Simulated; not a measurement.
A run of the program is set up as follows.

input.yaml

```yaml
crystal:
  lattice:
    - [3.1829541699, 0.0, 0.0]
    - [-1.591477085, 2.7565191702, 0.0]
    - [0.0, 0.0, 28.53221786]
  atoms:
    - { symbol: W, position: [0.6666666667, 0.3333333333, 0.43436168] }
    - { symbol: W, position: [0.6666666667, 0.3333333333, 0.88553378] }
    - { symbol: W, position: [0.0, 0.0, 0.65928643] }
    - { symbol: S, position: [0.6666666667, 0.3333333333, 0.60462521] }
    - { symbol: S, position: [0.0, 0.0, 0.37971025] }
    - { symbol: S, position: [0.0, 0.0, 0.83084828] }
    - { symbol: S, position: [0.6666666667, 0.3333333333, 0.71395221] }
    - { symbol: S, position: [0.0, 0.0, 0.48903042] }
    - { symbol: S, position: [0.0, 0.0, 0.94018573] }
hamiltonian:
  xc: pbe
  pseudopotentials: { kind: paw }
  dispersion: d3bj
kpoints:
  mp_grid: { grid: [10, 10, 1] }
scf:
  occupations: { method: fermi_dirac, width: 0.05 }
output:
  forces: true
  stress: true
  eigenvalues: true
relax:
  f_tol: 0.01
  max_steps: 40
  cell: { stress_tol: 0.05 }
```

Potentials or basis: built-in PAW.

Command:

```bash
$ dft run input.yaml --threads 4 --pin off --max-ram 11264MiB --backend cpu --events-out ev --progress --plain --runs-dir out
```

Problem. What does it give for the space group after relaxing (to 0.05 Å)?

Solution. P-6m2 (No. 187).

Problem. Estimate the band gap on the k mesh.

Solution. 1.15 eV, indirect (least direct gap 2.20 eV).

Step by step:
```tsv
step	energy change (eV)	largest force (eV/Å)	volume (Å³)
1	0.0000	0.2148	250.34
2	-0.0645	0.0341	241.80
3	-0.0822	0.1171	235.15
4	-0.0836	0.0020	234.83
5	-0.0837	0.0033	234.53
6	-0.0855	0.0258	228.78
7	-0.0875	0.0129	223.44
8	-0.0893	0.0474	219.08
9	-0.0915	0.0626	214.99
10	-0.0939	0.0952	210.10
11	-0.0962	0.0268	207.44
12	-0.0984	0.0105	206.06
13	-0.1015	0.0351	202.14
14	-0.1054	0.0326	199.04
15	-0.1107	0.0544	194.32
16	-0.1175	0.0573	190.89
17	-0.1244	0.1037	188.28
18	-0.1346	0.1704	183.38
19	-0.1485	0.0411	180.24
20	-0.1639	0.0796	177.83
21	-0.1853	0.1202	173.30
22	-0.2104	0.1445	171.13
23	-0.2398	0.2197	166.61
24	-0.2693	0.0985	166.14
25	-0.2912	0.0470	160.89
26	-0.2955	0.0399	163.06
27	-0.2969	0.0020	162.13
28	-0.2927	0.0027	162.13
```

Caveat: the volume moved by over 15 %; the plane-wave basis is chosen anew once the cell has moved, so the energies of steps on either side of that aren't comparable; spin-orbit coupling is left out, which moves the levels of the heavy elements. Expect the measured gap to be larger: semilocal functionals such as PBE lack the derivative discontinuity.

Time and hardware: the PBE+D3(BJ) cell relaxation behind this (9 atoms in its input) took 2.5 min of wall time on 4 threads of Arm Neoverse V1, with a peak memory of 0.7 GiB. The host was shared with other jobs. The program was a development build.
